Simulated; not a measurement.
# AlGaN2 (P3m1): notebook

One crystal, AlGaN2, is run at these levels: r2SCAN; tasks: single point, equation of state.

All numbers are computed with an electronic-structure code; they aren't measurements. Logs are shortened: lines on timing, memory, paths and dates and some standing lists are left out, and cuts for length are marked.

## Step 1: The crystal as given

The structure is trigonal, space group P3m1 (No. 156). Conventional cell: a = 3.145 Å, b = 3.145 Å, c = 5.097 Å, α = 90.00°, β = 90.00°, γ = 120.00°. Ga (site symmetry 3m) is surrounded by 4 N at 1.93 to 1.96 Å. Al (site symmetry 3m) has 4 N at 1.89 to 1.90 Å as nearest neighbours. N (site symmetry 3m) is surrounded by 1 Al at 1.89 Å and 3 Ga at 1.93 Å. N (site symmetry 3m) is surrounded by 3 Al at 1.90 Å and 1 Ga at 1.96 Å.

The cell comes from a database or a generator and needn't be the stable form of this composition.

## Step 2: Single point, r2SCAN, 10.26 Å³/atom (volume scaled by 0.94)

input.yaml

```yaml
crystal:
  lattice:
    - [3.0810751861, 0.0, 0.0]
    - [-1.540537593, 2.6682893821, 0.0]
    - [0.0, 0.0, 4.9928462955]
  atoms:
    - { symbol: Ga, position: [0.6666666667, 0.3333333333, 0.49717421] }
    - { symbol: Al, position: [0.0, 0.0, 0.99926377] }
    - { symbol: "N", position: [0.0, 0.0, 0.62815839] }
    - { symbol: "N", position: [0.6666666667, 0.3333333333, 0.11180364] }
hamiltonian:
  xc: r2scan
  pseudopotentials: { kind: paw }
kpoints:
  mp_grid: { grid: [10, 10, 5] }
scf:
  occupations: { method: fermi_dirac, width: 0.05 }
output:
  forces: true
  stress: true
  eigenvalues: true
```

Potentials or basis: built-in PAW.

The run is started by

```sh
$ dft run input.yaml --threads 2 --pin off --max-ram 5632MiB --backend cpu --events-out ev --progress --plain --runs-dir out
```

Log:

```text
Warning: RAYON_NUM_THREADS=2 ignored (pool sized by the plan → 2); use --threads N
Engine: dft, x86_64-unknown-linux-gnu
Pseudopotentials: kind: paw
Pseudopotential: Ga, paw, valence charge 13, recommended cutoff 500 eV (meta_gga), Ga.paw
Pseudopotential: Al, paw, valence charge 3, recommended cutoff 500 eV (meta_gga), Al.paw
Pseudopotential: N, paw, valence charge 5, recommended cutoff 500 eV (meta_gga), N.paw
Functional definition: r2SCAN
  parameter k0 = 0.174
  parameter k1 = 0.065
  parameter a1 = 4.9479
  exchange = r2scan_x(k0 = k0, k1 = k1, a1 = a1)
  correlation = r2scan_c
Crystal: 4 atoms, lattice volume = 41.047 Å³
Basis set: ecut = 500 eV, 1087 PW (Γ), exchange–correlation on 96×96×160 points (64 copies of the dense FFT grid, shifted against one another)
Bands: 17, of which v1, the nominal top of the filled ones, is band 13 counted from 1 (12 counted from 0)
Symmetry: 6 space group operations
Space group: P3m1 (ITA 156), of the structure as read, at distance tolerance 3.4e-5 Å
k-points: 58 of 500 (time reversal used)
Non-local potential: Ga, projectors of the file, l = 0: 2, l = 1: 2, l = 2: 3, l = 3: 1
Non-local potential: Al, projectors of the file, l = 0: 2, l = 1: 2, l = 2: 1
Non-local potential: N, projectors of the file, l = 0: 2, l = 1: 2, l = 2: 1
PAW form: soft (Blöchl's): semilocal exchange-correlation on the pseudo side does not see the compensation charge
PAW frozen core: Ga, regenerated for the run's functional (the file was generated under x = pbe(κ = 0.804, μ = 0.2195149727645171), c = pbe(β = 0.06672455060314922))
PAW frozen core: Al, regenerated for the run's functional (the file was generated under x = pbe(κ = 0.804, μ = 0.2195149727645171), c = pbe(β = 0.06672455060314922))
PAW frozen core: N, regenerated for the run's functional (the file was generated under x = pbe(κ = 0.804, μ = 0.2195149727645171), c = pbe(β = 0.06672455060314922))
PAW one-centre angular grid: Ga, 590 points (default); XC on 160 Gauss nodes
PAW one-centre angular grid: Al, 302 points (default); XC on 160 Gauss nodes
PAW one-centre angular grid: N, 302 points (default); XC on 160 Gauss nodes
Initial density: superposition of atomic densities (neutral atoms: chi_scale 0, normalization atom), corrected by the library's trained network
Initial wavefunctions: pseudopotential atomic-orbital guess
Functional: x = r2scan, c = r2scan; τ floored in thin density (d = 2e-4 eV/Å³)
SCF iter   1: F=—  HF=-5104.625456 eV  |F-HF|=—  |Δ(HF+E_count)|=         —  Δρ=1.01e-2  dr2=2.61e-2  dr2_τ=2.96e-1  ethr=1.77e-3  ⟨swp⟩=5.5  Hψ=5126  notcnv=0
preconditioner: auto → none  [insulator: Δε(μ)=3.819 eV  Ē_g=17.202 eV  σ=0.050 eV  W_gap=1.00  n_scr=10 (ndim 8)  ℏωp=29.6 eV  f_vac=0.000  D(μ)=0.00/eV (n_scr^D=0)  ε∞_Penn≈4.0]
SCF iter   2: F=—  HF=-5104.737505 eV  |F-HF|=—  |Δ(HF+E_count)|=   1.12e-1  Δρ=4.64e-3  dr2=5.68e-3  dr2_τ=2.23e-4  ethr=1.00e-4  ⟨swp⟩=2.2  Hψ=2451  notcnv=0
SCF iter   3: F=—  HF=-5104.737032 eV  |F-HF|=—  |Δ(HF+E_count)|=   4.73e-4  Δρ=2.91e-3  dr2=1.33e-3  dr2_τ=1.07e-4  ethr=2.19e-5  ⟨swp⟩=2.0  Hψ=1881  notcnv=0
SCF iter   4: F=—  HF=-5104.736957 eV  |F-HF|=—  |Δ(HF+E_count)|=   7.44e-5  Δρ=5.51e-4  dr2=1.07e-4  dr2_τ=3.65e-5  ethr=5.12e-6  ⟨swp⟩=2.8  Hψ=1664  notcnv=0
SCF iter   5: F=—  HF=-5104.736948 eV  |F-HF|=—  |Δ(HF+E_count)|=   8.88e-6  Δρ=1.29e-4  dr2=6.22e-6  dr2_τ=6.67e-7  ethr=4.11e-7  ⟨swp⟩=2.0  Hψ=1582  notcnv=0
SCF iter   6: F=—  HF=-5104.736946 eV  |F-HF|=—  |Δ(HF+E_count)|=   2.54e-6  Δρ=5.18e-5  dr2=7.79e-7  dr2_τ=1.36e-7  ethr=2.39e-8  ⟨swp⟩=2.0  Hψ=1651  notcnv=0
SCF iter   7: F=—  HF=-5104.736946 eV  |F-HF|=—  |Δ(HF+E_count)|=   3.48e-9  Δρ=2.14e-5  dr2=1.41e-7  dr2_τ=9.96e-9  ethr=3.85e-10  ⟨swp⟩=6.0  Hψ=4876  notcnv=0
SCF iter   8: F=-5104.736946 eV  HF=-5104.736946 eV  |F-HF|=1.03e-10  |Δ(HF+E_count)|=   5.80e-9  Δρ=3.79e-6  dr2=2.29e-9  dr2_τ=1.44e-10  ethr=3.85e-10  ⟨swp⟩=4.0  Hψ=3172  notcnv=0
SCF 1 converged in 8 iterations: F = -5104.736946 eV  dr2 = 2.29e-9
SCF converged after 8 iterations
Free energy (F): -5104.736946 eV
Harris-Foulkes:  -5104.736946 eV  (|F-HF|=1.03e-10)
Internal energy: -5104.736946 eV  (E = F + TS)
E sigma→0 (E₀):  -5104.736946 eV
Fermi energy:    11.101268 eV
--- Per-component energies (eV) ---
  E_band       = 6.822871
  E_kinetic    = 413.195927
  E_local      = -2515.313218  (includes V_loc(G=0)·N_el)
  E_nonlocal   = 531.599663
  E_hartree    = 1152.072241
  E_xc         = -222.524573
  E_vxc        = -265.370618  (∫ρ·V_xc dr)
  E_paw        = -2740.005172  (= ΣΔE_a)
  E_vpaw       = -475.744739  (= ΣTr[D̂ρ^β])
  E_aug_tail   = -0.000004  (compensation charges beyond the density's cutoff)
  E_vtau       = 14.312663  (kinetic-family band-sum trace: ∫τ·v_τ [+ j·A + Jᵃ·Aᵃ] dr)
  E_ewald      = -1722.989503
  E_core_change = -0.772307  (= ΣΔE_core)
  E_smearing   = -0.000000  (= −TS)
  E_closure    = 0.000000  (closes the sum)
  Σ components = -5104.736946   (vs F -5104.736946, Δ=0.00e0)
--- Forces (eV/Å), atoms counted from 1 ---
  atom   1  Ga    -0.00000000    -0.00000000    -0.03422405
  atom   2  Al     0.00000000     0.00000000     0.06352128
  atom   3  N     -0.00000000     0.00000000    -0.06393909
  atom   4  N      0.00000000     0.00000000     0.03473799
  max |Σ_I F_I| component: 9.61e-5 eV/Å
--- Stress (GPa, compression-positive) ---
       13.929775       0.000000      -0.000000
        0.000000      13.929775      -0.000000
       -0.000000      -0.000000      13.642119
  P = ⅓ Tr σ = 13.8339 GPa (138.339 kbar)
--- Band table (eV; the first three rows and the last of 58) ---
  k-point 0: bands = ["-7.8205", "-6.2619", "-4.4718", "-4.4718", "-4.1204", "-4.1204", "-3.5142", "2.0618", "7.8682", "7.8682", "8.9779", "9.1386", "9.1386", "12.9891", "15.8614", "20.0986", "20.8868"]
  k-point 1: bands = ["-7.6847", "-6.3696", "-4.4719", "-4.4719", "-4.1209", "-4.1209", "-3.7663", "2.7069", "7.9275", "7.9275", "8.0930", "9.0751", "9.0751", "13.7081", "15.9393", "19.8347", "20.8248"]
  k-point 2: bands = ["-7.3534", "-6.6659", "-4.4720", "-4.4720", "-4.1219", "-4.1219", "-4.1088", "4.1552", "6.4257", "8.0410", "8.0410", "8.9547", "8.9547", "14.8429", "15.9582", "19.3931", "20.2746"]
  k-point 57: bands = ["-6.4157", "-5.4999", "-4.3446", "-4.2258", "-4.1469", "-3.7300", "-2.6287", "2.7571", "3.8098", "4.5760", "5.3128", "7.4655", "7.8126", "16.2337", "16.9147", "17.6190", "18.2098"]
```

Wall time 4.8 s (2 threads of Intel Xeon Platinum 8259CL at 2.50GHz (Skylake/Cascade Lake), shared host); peak memory 0.53 GiB.

Results:

```
Free energy            : -5104.7369 eV
Pressure               : 13.8 GPa
Largest force          : 0.064 eV/Å
Band gap on the k mesh : 3.85 eV, direct
```

Caveat: odd divisions of the mesh miss points on the zone boundary, where band edges often lie, so the gap on the mesh can be too wide; the PAW data sets come from PBE, with cores solved anew for the run's functional, which leaves a small shift of forces and pressure.

## Step 3: Single point, r2SCAN, 10.48 Å³/atom (volume scaled by 0.96)

Changes to input.yaml since step 2:

```diff
@@ -2,5 +2,5 @@
   lattice:
-    - [3.0810751861, 0.0, 0.0]
-    - [-1.540537593, 2.6682893821, 0.0]
-    - [0.0, 0.0, 4.9928462955]
+    - [3.1027736136, 0.0, 0.0]
+    - [-1.5513868068, 2.6870807715, 0.0]
+    - [0.0, 0.0, 5.0280083434]
   atoms:
@@ -21 +21,5 @@
   eigenvalues: true
+  write_density: true
+  write_potential: true
+  elf: true
+  volumetric_format: npy
```

Potentials or basis: built-in PAW.

The run is started by

```sh
$ dft run input.yaml --threads 2 --pin off --max-ram 5632MiB --backend cpu --events-out ev --progress --plain --runs-dir out
```

Run time: 5.2 s. Hardware: 2 threads of Intel Xeon Platinum 8259CL at 2.50GHz (Skylake/Cascade Lake), shared host; peak memory 0.53 GiB.

Results (log left out):

| Item | Value |
| --- | --- |
| Free energy | -5104.7978 eV |
| Pressure | 8.6 GPa |
| Largest force | 0.072 eV/Å |
| Band gap on the k mesh | 3.69 eV, direct |

Caveat: odd divisions of the mesh miss points on the zone boundary, where band edges often lie, so the gap on the mesh can be too wide; the PAW data sets come from PBE, with cores solved anew for the run's functional, which leaves a small shift of forces and pressure.

## Step 4: Single point, r2SCAN, 10.70 Å³/atom (volume scaled by 0.98)

Changes to input.yaml since step 3:

```diff
@@ -2,5 +2,5 @@
   lattice:
-    - [3.1027736136, 0.0, 0.0]
-    - [-1.5513868068, 2.6870807715, 0.0]
-    - [0.0, 0.0, 5.0280083434]
+    - [3.1241727286, 0.0, 0.0]
+    - [-1.5620863642, 2.7056129487, 0.0]
+    - [0.0, 0.0, 5.0626853588]
   atoms:
@@ -21,5 +21 @@
   eigenvalues: true
-  write_density: true
-  write_potential: true
-  elf: true
-  volumetric_format: npy
```

The run is started by

```sh
$ dft run input.yaml --threads 2 --pin off --max-ram 5632MiB --backend cpu --events-out ev --progress --plain --runs-dir out
```

Wall time 4.3 s (2 threads of Intel Xeon Platinum 8259CL at 2.50GHz (Skylake/Cascade Lake), shared host); peak memory 0.53 GiB.

It converged, with:

- Free energy: -5104.8316 eV
- Pressure: 3.9 GPa
- Largest force: 0.077 eV/Å
- Band gap on the k mesh: 3.53 eV, direct

Caveat: odd divisions of the mesh miss points on the zone boundary, where band edges often lie, so the gap on the mesh can be too wide; the PAW data sets come from PBE, with cores solved anew for the run's functional, which leaves a small shift of forces and pressure.

## Step 5: Single point, r2SCAN, 10.92 Å³/atom

Changes to input.yaml since step 4:

```diff
@@ -2,5 +2,5 @@
   lattice:
-    - [3.1241727286, 0.0, 0.0]
-    - [-1.5620863642, 2.7056129487, 0.0]
-    - [0.0, 0.0, 5.0626853588]
+    - [3.1452826441, 0.0, 0.0]
+    - [-1.572641322, 2.7238946718, 0.0]
+    - [0.0, 0.0, 5.09689373]
   atoms:
@@ -21 +21,5 @@
   eigenvalues: true
+  write_density: true
+  write_potential: true
+  elf: true
+  volumetric_format: npy
```

The run is started by

```sh
$ dft run input.yaml --threads 2 --pin off --max-ram 5632MiB --backend cpu --events-out ev --progress --plain --runs-dir out
```

It took 5.4 s on 2 threads of Intel Xeon Platinum 8259CL at 2.50GHz (Skylake/Cascade Lake), shared host; peak memory 0.53 GiB.

Results (log left out):

| Item | Value |
| --- | --- |
| Free energy | -5104.8408 eV |
| Pressure | -0.4 GPa |
| Largest force | 0.081 eV/Å |
| Band gap on the k mesh | 3.37 eV, direct |

Caveat: odd divisions of the mesh miss points on the zone boundary, where band edges often lie, so the gap on the mesh can be too wide; the PAW data sets come from PBE, with cores solved anew for the run's functional, which leaves a small shift of forces and pressure.

## Step 6: Single point, r2SCAN, 11.14 Å³/atom (volume scaled by 1.02)

Changes to input.yaml since step 5:

```diff
@@ -2,5 +2,5 @@
   lattice:
-    - [3.1452826441, 0.0, 0.0]
-    - [-1.572641322, 2.7238946718, 0.0]
-    - [0.0, 0.0, 5.09689373]
+    - [3.1661129375, 0.0, 0.0]
+    - [-1.5830564687, 2.7419342351, 0.0]
+    - [0.0, 0.0, 5.1306489768]
   atoms:
@@ -21,5 +21 @@
   eigenvalues: true
-  write_density: true
-  write_potential: true
-  elf: true
-  volumetric_format: npy
```

Potentials or basis: built-in PAW.

The run is started by

```sh
$ dft run input.yaml --threads 2 --pin off --max-ram 5632MiB --backend cpu --events-out ev --progress --plain --runs-dir out
```

It took 4.5 s on 2 threads of Intel Xeon Platinum 8259CL at 2.50GHz (Skylake/Cascade Lake), shared host; peak memory 0.53 GiB.

The run converged. Its results:

```yaml
Free_energy: -5104.8279 eV
Pressure: -4.3 GPa
Largest_force: 0.083 eV/Å
Band_gap_on_the_k_mesh: 3.22 eV, direct
```

Caveat: odd divisions of the mesh miss points on the zone boundary, where band edges often lie, so the gap on the mesh can be too wide; the PAW data sets come from PBE, with cores solved anew for the run's functional, which leaves a small shift of forces and pressure.

## Step 7: Single point, r2SCAN, 11.35 Å³/atom (volume scaled by 1.04)

Changes to input.yaml since step 6:

```diff
@@ -2,5 +2,5 @@
   lattice:
-    - [3.1661129375, 0.0, 0.0]
-    - [-1.5830564687, 2.7419342351, 0.0]
-    - [0.0, 0.0, 5.1306489768]
+    - [3.1866726885, 0.0, 0.0]
+    - [-1.5933363442, 2.7597395017, 0.0]
+    - [0.0, 0.0, 5.1639658128]
   atoms:
```

The run is started by

```sh
$ dft run input.yaml --threads 2 --pin off --max-ram 5632MiB --backend cpu --events-out ev --progress --plain --runs-dir out
```

Wall time 4.9 s (2 threads of Intel Xeon Platinum 8259CL at 2.50GHz (Skylake/Cascade Lake), shared host); peak memory 0.53 GiB.

Results (log left out):

```yaml
Free_energy: -5104.7950 eV
Pressure: -7.7 GPa
Largest_force: 0.083 eV/Å
Band_gap_on_the_k_mesh: 3.08 eV, direct
```

Caveat: odd divisions of the mesh miss points on the zone boundary, where band edges often lie, so the gap on the mesh can be too wide; the PAW data sets come from PBE, with cores solved anew for the run's functional, which leaves a small shift of forces and pressure.

## Step 8: Single point, r2SCAN, 11.57 Å³/atom (volume scaled by 1.06)

Changes to input.yaml since step 7:

```diff
@@ -2,5 +2,5 @@
   lattice:
-    - [3.1866726885, 0.0, 0.0]
-    - [-1.5933363442, 2.7597395017, 0.0]
-    - [0.0, 0.0, 5.1639658128]
+    - [3.2069705141, 0.0, 0.0]
+    - [-1.603485257, 2.7773179343, 0.0]
+    - [0.0, 0.0, 5.1968582016]
   atoms:
```

The run is started by

```sh
$ dft run input.yaml --threads 2 --pin off --max-ram 5632MiB --backend cpu --events-out ev --progress --plain --runs-dir out
```

It took 5 s on 2 threads of Intel Xeon Platinum 8259CL at 2.50GHz (Skylake/Cascade Lake), shared host; peak memory 0.54 GiB.

It converged, with:

```yaml
Free_energy: -5104.7441 eV
Pressure: -10.9 GPa
Largest_force: 0.083 eV/Å
Band_gap_on_the_k_mesh: 2.93 eV, direct
```

Caveat: odd divisions of the mesh miss points on the zone boundary, where band edges often lie, so the gap on the mesh can be too wide; the PAW data sets come from PBE, with cores solved anew for the run's functional, which leaves a small shift of forces and pressure.

## Step 9: Equation of state, r2SCAN

Potentials or basis: built-in PAW.

This step only gathers the single runs of the series.

What came out:

```
Equilibrium volume                        : 10.90 Å³/atom
Bulk modulus at fixed shape and positions : 204 GPa
Pressure derivative of the bulk modulus   : 4.1
```

Energy against volume, from the lowest point:
```
volume (Å³/atom)  energy (meV/atom)
          10.262              25.97
          10.480              10.75
          10.698               2.31
          10.917               0.00
          11.135               3.22
          11.353              11.45
          11.572              24.19
```

Caveat: the cell was scaled at fixed shape and fractional positions, which overstates the stiffness of a crystal with free parameters, most of all of layers and chains; the PAW data sets were made with another functional, which shifts forces and pressure a little.
